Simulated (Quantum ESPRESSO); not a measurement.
# La (Im-3m) in Quantum ESPRESSO: a series of runs

Runs on La. Level: PBE+D3(BJ). Tasks: single point, equation of state.

All numbers are computed with Quantum ESPRESSO 7.5; they aren't measurements. Logs are shortened: lines on timing, memory, paths and dates and some standing lists are left out, and cuts for length are marked.

### 1 Starting point

The structure is cubic, space group Im-3m (No. 229). The conventional cell has a = 4.248 Å, b = 4.248 Å, c = 4.248 Å, α = 90.00°, β = 90.00°, γ = 90.00°. Around La (site symmetry m-3m) lie 8 La at 3.68 Å.

This isn't the form of La at room conditions, which is double hcp.

### 2 Single point, PBE+D3(BJ), 36.02 Å³/atom

The input, pw.in:

```
&CONTROL
  calculation = 'scf'
  prefix = 'pwscf'
  outdir = './tmp'
  pseudo_dir = './pseudo'
  tprnfor = .true.
  tstress = .true.
  disk_io = 'nowf'
/
&SYSTEM
  ibrav = 0
  nat = 1
  ntyp = 1
  ecutwfc = 110
  nbnd = 11
  occupations = 'smearing'
  smearing = 'fd'
  degauss = 0.00367493
  vdw_corr = 'grimme-d3'
  dftd3_version = 4
/
&ELECTRONS
  conv_thr = 2d-10
  electron_maxstep = 120
  mixing_beta = 0.5
/
ATOMIC_SPECIES
La   138.9055 La.upf
CELL_PARAMETERS angstrom
  -2.0804754144    2.0804754144    2.0804754144
   2.0804754144   -2.0804754144    2.0804754144
   2.0804754144    2.0804754144   -2.0804754144
ATOMIC_POSITIONS crystal
La     0.0000000000    0.0000000000    0.0000000000
K_POINTS automatic
9 9 9 0 0 0
```

Potentials or basis: PseudoDojo 0.4.1 SR PBE standard.

Command:

```console
OMP_NUM_THREADS=1 pw.x -in pw.in > pw.out
```

pw.out:

```text
This program is part of the open-source Quantum ESPRESSO suite
     for quantum simulation of materials; please cite
[... 9 lines left out ...]
     --------------------
     sticks:   dense  smooth     PW     G-vecs:    dense   smooth      PW
     Sum        1535    1535    449                37887    37887    5895

     Using Slab Decomposition

     bravais-lattice index     =            0
     lattice parameter (alat)  =       6.8096  a.u.
     unit-cell volume          =     243.0773 (a.u.)^3
     number of atoms/cell      =            1
     number of atomic types    =            1
     number of electrons       =        11.00
     number of Kohn-Sham states=           11
     kinetic-energy cutoff     =     110.0000  Ry
     charge density cutoff     =     440.0000  Ry
     scf convergence threshold =      2.0E-10
     mixing beta               =       0.5000
     number of iterations used =            8  plain     mixing
     Exchange-correlation= PBE
                           (   1   4   3   4   0   0   0)

     celldm(1)=   6.809608  celldm(2)=   0.000000  celldm(3)=   0.000000
     celldm(4)=   0.000000  celldm(5)=   0.000000  celldm(6)=   0.000000

     crystal axes: (cart. coord. in units of alat)
               a(1) = (  -0.577350   0.577350   0.577350 )
               a(2) = (   0.577350  -0.577350   0.577350 )
               a(3) = (   0.577350   0.577350  -0.577350 )

     reciprocal axes: (cart. coord. in units 2 pi/alat)
               b(1) = ( -0.000000  0.866025  0.866025 )
               b(2) = (  0.866025 -0.000000  0.866025 )
               b(3) = (  0.866025  0.866025  0.000000 )

     PseudoPot. # 1 for La read from file:
     La.upf
     Pseudo is Norm-conserving + core correction, Zval = 11.0
     Generated using ONCVPSP code by D. R. Hamann
     Using radial grid of 1812 points,  8 beta functions with:
                l(1) =   0
                l(2) =   0
                l(3) =   1
                l(4) =   1
                l(5) =   2
                l(6) =   2
                l(7) =   3
                l(8) =   3

     atomic species   valence    mass     pseudopotential
     La               11.00   138.90550     La( 1.00)

     48 Sym. Ops., with inversion, found

   Cartesian axes

     site n.     atom                  positions (alat units)
         1        La     tau(   1) = (   0.0000000   0.0000000   0.0000000  )

     --------------------------------------------
     DFT-D3 Dispersion Correction (3-body terms):
     --------------------------------------------
       Reference C6 values for interpolation:

         atom   Coordination number   C6
         La         0.000          7981.23
         La         1.937          3700.00
         La         2.917          1532.04

       Values used:

         atom   Coordination number  R0_AB[au]  C6      C8
         La        11.838            4.371   1532.04 401948.67

         Molecular C6 ( Ry / a.u.^6 ) =      1532.04

     number of k points=    35  Fermi-Dirac smearing, width (Ry)=  0.0037
                       cart. coord. in units 2pi/alat
        k(    1) = (   0.0000000   0.0000000   0.0000000), wk =   0.0027435
        k(    2) = (   0.0962250   0.0962250   0.0000000), wk =   0.0329218
        k(    3) = (   0.1924501   0.1924501   0.0000000), wk =   0.0329218
        k(    4) = (   0.2886751   0.2886751   0.0000000), wk =   0.0329218
        k(    5) = (   0.3849002   0.3849002   0.0000000), wk =   0.0329218
        k(    6) = (   0.1924501   0.0962250   0.0962250), wk =   0.0658436
[... 27 lines left out ...]
        k(   34) = (  -0.7698004  -0.0962250  -0.0962250), wk =   0.0219479
        k(   35) = (   0.0000000   0.0000000   0.7698004), wk =   0.0164609

     Dense  grid:    37887 G-vectors     FFT dimensions: (  45,  45,  45)

     Initial potential from superposition of free atoms

     starting charge      10.9911, renormalised to      11.0000
     Starting wfcs are   10 randomized atomic wfcs +    1 random wfcs

     Self-consistent Calculation

     iteration #  1     ecut=   110.00 Ry     beta= 0.50
     Davidson diagonalization with overlap
     ethr =  1.00E-02,  avg # of iterations = 10.7

     Threshold (ethr) on eigenvalues was too large:
     Diagonalizing with lowered threshold

     Davidson diagonalization with overlap
     c_bands:  2 eigenvalues not converged
     c_bands:  4 eigenvalues not converged
     c_bands:  2 eigenvalues not converged
     c_bands:  2 eigenvalues not converged
     c_bands:  1 eigenvalues not converged
     c_bands:  1 eigenvalues not converged
     c_bands:  1 eigenvalues not converged
     c_bands:  4 eigenvalues not converged
     c_bands:  2 eigenvalues not converged
     ethr =  2.34E-05,  avg # of iterations = 19.2

     total energy              =     -70.23311317 Ry
     estimated scf accuracy    <       0.00157948 Ry

     iteration #  2     ecut=   110.00 Ry     beta= 0.50
     Davidson diagonalization with overlap
     c_bands:  1 eigenvalues not converged
     c_bands:  2 eigenvalues not converged
     c_bands:  2 eigenvalues not converged
     c_bands:  1 eigenvalues not converged
     c_bands:  2 eigenvalues not converged
     ethr =  1.44E-05,  avg # of iterations =  7.4
[... 94 lines left out ...]
     iteration #  8     ecut=   110.00 Ry     beta= 0.50
     Davidson diagonalization with overlap
     c_bands:  2 eigenvalues not converged
     c_bands:  1 eigenvalues not converged
     c_bands:  1 eigenvalues not converged
     ethr =  1.31E-11,  avg # of iterations =  3.3

     total energy              =     -70.23355447 Ry
     estimated scf accuracy    <          9.2E-10 Ry

     iteration #  9     ecut=   110.00 Ry     beta= 0.50
     Davidson diagonalization with overlap
     c_bands:  1 eigenvalues not converged
     c_bands:  2 eigenvalues not converged
     ethr =  8.32E-12,  avg # of iterations =  5.4

     End of self-consistent calculation

          k = 0.0000 0.0000 0.0000 (  4753 PWs)   bands (ev):

   -21.2592  -4.1474  -4.1474  -4.1474   8.4160  13.0882  13.1202  13.1202
    13.1202  13.8709  15.4384

          k = 0.0962 0.0962 0.0000 (  4749 PWs)   bands (ev):

   -21.2325  -4.3469  -4.2054  -4.1500   8.8122  12.6110  12.6220  13.0756
    13.2359  13.4284  13.4333

          k = 0.1925 0.1925 0.0000 (  4737 PWs)   bands (ev):

   -21.1640  -4.8186  -4.3480  -4.1569   9.6544  12.0901  12.2109  13.0594
    13.3695  13.5258  13.6130

          k = 0.2887 0.2887 0.0000 (  4762 PWs)   bands (ev):

   -21.0844  -5.3087  -4.5035  -4.1650   9.9416  11.6518  12.6751  13.0712
    13.4330  13.5716  13.6996
[... 143 lines left out ...]
   -20.9081  -5.2636  -5.0150  -4.9344  10.0938  10.4538  13.1280  13.1313
    13.3615  13.4661  13.9156

          k =-0.7698-0.0962-0.0962 (  4730 PWs)   bands (ev):

   -20.8890  -5.1872  -5.1872  -4.9487  10.0361  10.0361  13.0871  13.2993
    13.4364  13.4364  13.9122

          k = 0.0000 0.0000 0.7698 (  4734 PWs)   bands (ev):

   -20.8711  -5.1648  -5.1272  -5.1272   9.7110   9.8193  13.2446  13.4060
    13.4061  13.4102  13.9194

     the Fermi energy is    11.5878 ev

!    total energy              =     -70.23355447 Ry
     estimated scf accuracy    <          3.1E-13 Ry
     smearing contrib. (-TS)   =      -0.00180939 Ry
     internal energy E=F+TS    =     -70.23174508 Ry

     The total energy is F=E-TS. E is the sum of the following terms:
     one-electron contribution =      -4.50209293 Ry
     hartree contribution      =       7.05338808 Ry
     xc contribution           =     -16.75181037 Ry
     ewald contribution        =     -56.00203843 Ry
     DFT-D3 Dispersion         =      -0.02919143 Ry

     convergence has been achieved in   9 iterations

     Forces acting on atoms (cartesian axes, Ry/au):

     atom    1 type  1   force =     0.00000000    0.00000000    0.00000000

     Total force =     0.000000     Total SCF correction =     0.000000

     Computing stress (Cartesian axis) and pressure

          total   stress  (Ry/bohr**3)                   (kbar)     P=       -6.51
  -0.00004426   0.00000000   0.00000000           -6.51        0.00        0.00
   0.00000000  -0.00004426   0.00000000            0.00       -6.51        0.00
   0.00000000   0.00000000  -0.00004426            0.00        0.00       -6.51

=------------------------------------------------------------------------------=
   JOB DONE.
=------------------------------------------------------------------------------=
```

Run time: 32 s. Hardware: 1 thread of Intel Xeon Platinum 8488C (Sapphire Rapids), shared host; peak memory 0.11 GiB.

Results:

```yaml
Free_energy: -955.5762 eV
Pressure: -0.7 GPa
Band_gap_on_the_k_mesh: none (metal or under the smearing width)
```

Caveat: pairwise dispersion overbinds metals, which lowers pressure and volume.

### 3 Single point, PBE+D3(BJ), 36.79 Å³/atom

pw.in: that of step 2 with these lines changed.

```diff
@@ -29,5 +29,5 @@
 CELL_PARAMETERS angstrom
-  -2.0804754144    2.0804754144    2.0804754144
-   2.0804754144   -2.0804754144    2.0804754144
-   2.0804754144    2.0804754144   -2.0804754144
+  -2.0951271325    2.0951271325    2.0951271325
+   2.0951271325   -2.0951271325    2.0951271325
+   2.0951271325    2.0951271325   -2.0951271325
 ATOMIC_POSITIONS crystal
```

Potentials or basis: PseudoDojo 0.4.1 SR PBE standard.

Command:

```console
OMP_NUM_THREADS=1 pw.x -in pw.in > pw.out
```

Run time: 30 s. Hardware: 1 thread of Intel Xeon Platinum 8488C (Sapphire Rapids), shared host; peak memory 0.12 GiB.

Results (log left out):

```yaml
Free_energy: -955.5718 eV
Pressure: -1.2 GPa
Band_gap_on_the_k_mesh: none (metal or under the smearing width)
```

Caveat: pairwise dispersion overbinds metals, which lowers pressure and volume.

### 4 Single point, PBE+D3(BJ), 37.55 Å³/atom

pw.in: that of step 3 with these lines changed.

```diff
@@ -29,5 +29,5 @@
 CELL_PARAMETERS angstrom
-  -2.0951271325    2.0951271325    2.0951271325
-   2.0951271325   -2.0951271325    2.0951271325
-   2.0951271325    2.0951271325   -2.0951271325
+  -2.1095767417    2.1095767417    2.1095767417
+   2.1095767417   -2.1095767417    2.1095767417
+   2.1095767417    2.1095767417   -2.1095767417
 ATOMIC_POSITIONS crystal
```

Command:

```console
OMP_NUM_THREADS=1 pw.x -in pw.in > pw.out
```

Wall time 37 s (1 thread of Intel Xeon Platinum 8488C (Sapphire Rapids), shared host); peak memory 0.12 GiB.

The run converged. Its results:

| Item | Value |
| --- | --- |
| Free energy | -955.5651 eV |
| Pressure | -1.6 GPa |
| Band gap on the k mesh | none (metal or under the smearing width) |

Caveat: pairwise dispersion overbinds metals, which lowers pressure and volume.

### 5 Single point, PBE+D3(BJ), 38.32 Å³/atom

pw.in: that of step 4 with these lines changed.

```diff
@@ -29,5 +29,5 @@
 CELL_PARAMETERS angstrom
-  -2.1095767417    2.1095767417    2.1095767417
-   2.1095767417   -2.1095767417    2.1095767417
-   2.1095767417    2.1095767417   -2.1095767417
+  -2.1238310710    2.1238310710    2.1238310710
+   2.1238310710   -2.1238310710    2.1238310710
+   2.1238310710    2.1238310710   -2.1238310710
 ATOMIC_POSITIONS crystal
```

Command:

```console
OMP_NUM_THREADS=1 pw.x -in pw.in > pw.out
```

It took 33 s on 1 thread of Intel Xeon Platinum 8488C (Sapphire Rapids), shared host; peak memory 0.12 GiB.

Results (log left out):

```
Free energy            : -955.5562 eV
Pressure               : -2.1 GPa
Band gap on the k mesh : none (metal or under the smearing width)
```

Caveat: pairwise dispersion overbinds metals, which lowers pressure and volume.

### 6 Single point, PBE+D3(BJ), 39.09 Å³/atom

pw.in: that of step 5 with these lines changed.

```diff
@@ -29,5 +29,5 @@
 CELL_PARAMETERS angstrom
-  -2.1238310710    2.1238310710    2.1238310710
-   2.1238310710   -2.1238310710    2.1238310710
-   2.1238310710    2.1238310710   -2.1238310710
+  -2.1378965873    2.1378965873    2.1378965873
+   2.1378965873   -2.1378965873    2.1378965873
+   2.1378965873    2.1378965873   -2.1378965873
 ATOMIC_POSITIONS crystal
```

Potentials or basis: PseudoDojo 0.4.1 SR PBE standard.

Command:

```console
OMP_NUM_THREADS=1 pw.x -in pw.in > pw.out
```

Run time: 37 s. Hardware: 1 thread of Intel Xeon Platinum 8488C (Sapphire Rapids), shared host; peak memory 0.12 GiB.

The run converged. Its results:

```
Free energy            : -955.5453 eV
Pressure               : -2.5 GPa
Band gap on the k mesh : none (metal or under the smearing width)
```

Caveat: pairwise dispersion overbinds metals, which lowers pressure and volume.

### 7 Single point, PBE+D3(BJ), 39.85 Å³/atom

pw.in: that of step 6 with these lines changed.

```diff
@@ -29,5 +29,5 @@
 CELL_PARAMETERS angstrom
-  -2.1378965873    2.1378965873    2.1378965873
-   2.1378965873   -2.1378965873    2.1378965873
-   2.1378965873    2.1378965873   -2.1378965873
+  -2.1517794217    2.1517794217    2.1517794217
+   2.1517794217   -2.1517794217    2.1517794217
+   2.1517794217    2.1517794217   -2.1517794217
 ATOMIC_POSITIONS crystal
```

Command:

```console
OMP_NUM_THREADS=1 pw.x -in pw.in > pw.out
```

Run time: 40 s. Hardware: 1 thread of Intel Xeon Platinum 8488C (Sapphire Rapids), shared host; peak memory 0.13 GiB.

Results (log left out):

- Free energy: -955.5325 eV
- Pressure: -2.9 GPa
- Band gap on the k mesh: none (metal or under the smearing width)

Caveat: pairwise dispersion overbinds metals, which lowers pressure and volume.

### 8 Single point, PBE+D3(BJ), 40.62 Å³/atom

pw.in: that of step 7 with these lines changed.

```diff
@@ -29,5 +29,5 @@
 CELL_PARAMETERS angstrom
-  -2.1517794217    2.1517794217    2.1517794217
-   2.1517794217   -2.1517794217    2.1517794217
-   2.1517794217    2.1517794217   -2.1517794217
+  -2.1654853927    2.1654853927    2.1654853927
+   2.1654853927   -2.1654853927    2.1654853927
+   2.1654853927    2.1654853927   -2.1654853927
 ATOMIC_POSITIONS crystal
```

Command:

```console
OMP_NUM_THREADS=1 pw.x -in pw.in > pw.out
```

Run time: 37 s. Hardware: 1 thread of Intel Xeon Platinum 8488C (Sapphire Rapids), shared host; peak memory 0.13 GiB.

The run converged. Its results:

* Free energy: -955.5180 eV
* Pressure: -3.2 GPa
* Band gap on the k mesh: none (metal or under the smearing width)

Caveat: pairwise dispersion overbinds metals, which lowers pressure and volume.

### 9 Equation of state, PBE+D3(BJ)

Potentials or basis: PseudoDojo 0.4.1 SR PBE standard.

No new run: the results of the series are fitted here.

What came out:

```
Equilibrium volume : 35.14 Å³/atom (rough: see the caveat)
Bulk modulus       : 27 GPa (rough)
```

Energy against volume, from the lowest point:
| volume (Å³/atom) | energy (meV/atom) |
| --- | --- |
| 36.020 | 0.00 |
| 36.787 | 4.36 |
| 37.553 | 11.10 |
| 38.320 | 20.02 |
| 39.086 | 30.93 |
| 39.852 | 43.70 |
| 40.619 | 58.16 |

Caveat: the minimum lies near or beyond the end of the volumes run.
